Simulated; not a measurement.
Level of theory: DFT PBE, scalar-relativistic, plane waves, PAW. Cutoff 420 eV, Γ-centred meshes of about 0.25 Å⁻¹ or finer for metals and 0.3 Å⁻¹ for insulators (2π included), Gaussian smearing. No spin polarisation.

A is a structure of CsH on record, a cell as deposited in COD. B is the lowest cell that a search over 37 trial structures found without seeing A, relaxed at this level.

A.

Space group Fm-3m (No. 225). a = 6.376 Å, b = 6.376 Å, c = 6.376 Å, α = 90.00°, β = 90.00°, γ = 90.00°
```tsv
atom	site	symmetry	x	y	z
Cs	4a	m-3m	0.0000	0.0000	0.0000
H	4b	m-3m	0.5000	0.0000	0.0000
```

B.

Space group Fm-3m (No. 225). a = 6.447 Å, b = 6.447 Å, c = 6.447 Å, α = 90.00°, β = 90.00°, γ = 90.00°
```
atom  site  symmetry       x       y       z
  Cs    4a      m-3m  0.0000  0.0000  0.0000
   H    4b      m-3m  0.5000  0.0000  0.0000
```

**Question.** Did the search find A's structure, and how do the energies compare once A is relaxed?

**Answer.** A relaxes into the same structure; its volume changes by 2.7 % to 33.28 Å³/atom. The two are level, and the search found it.

Some candidate types were left out of the draw beforehand, so a known form may be missing.

Run times: 3 of the runs behind this (PBE cell relaxation; inputs of 2 atoms) took 3 to 6 s of wall time each, on one thread of Arm Neoverse V1. Launch command: `dft run input.yaml --threads 1 --pin off --max-ram 2560MiB --backend cpu --events-out ev --progress --plain --runs-dir out`. The hosts were shared, so the times are rough. The program was a development build.
